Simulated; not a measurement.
## InP3: moving In off its site

InP3, R-3m, a = 7.430 Å, c = 9.838 Å. The structure is a COD entry; whether it is the stable form wasn't checked. The program: PBEsol, PAW, 420 eV, Γ-centred 6×6×6 mesh on 8 atoms, Gaussian smearing 0.15 eV; no spin polarisation.

```xyz
8
Lattice="3.7150 2.1448 3.2794 -3.7150 2.1448 3.2794 0.0000 -4.2897 3.2794" Properties=species:S:1:pos:R:3 pbc="T T T"
In    0.0000    0.0000    2.6886
In    0.0000    0.0000    7.1496
P     2.0563   -1.1872    6.0033
P     0.0000    2.3744    6.0033
P    -2.0563   -1.1872    6.0033
P    -2.0563    1.1872    3.8349
P     2.0563    1.1872    3.8349
P     0.0000   -2.3744    3.8349
```

Atom 1 (In) moves by x along the unit vector (0.577, 0.577, 0.577), with its periodic images; all else is held. y is the free energy of the cell over the start, F the force along the path summed over the moved atoms.

```tsv
x (Å)	y (meV)	F (eV/Å)
-0.200	?	?
-0.150	50.9	0.65
-0.100	23.3	0.45
-0.050	6.1	0.24
0.000	0.0	0.00
0.050	6.4	-0.26
0.100	27.1	-0.57
0.150	64.6	-0.94
0.175	90.5	-1.14
0.200	121.8	-1.36
```

Q: Fit y = c2 x² + c3 x³ + c4 x⁴ to the energies of the other rows, give the force constant, and predict energy and force of the missing row.

A: Least squares on the rows shown. y = 2476 x² + 2023 x³ + 4110 x⁴. The force constant is 2 c2 = 4.95 eV/Å² (for all images moving together, not for a lone atom). The force −dy/dx at the missing row is 0.88 eV/Å (computed 0.85). At x = -0.200 the fit asked for gives 89.4 meV. The run gave 88.4 meV, so the fit is 1.0 meV too high, a small miss on the scale of the series.

Cost: 10 runs of about 8 core-minutes in all, on Arm Neoverse V2 (shared hosts).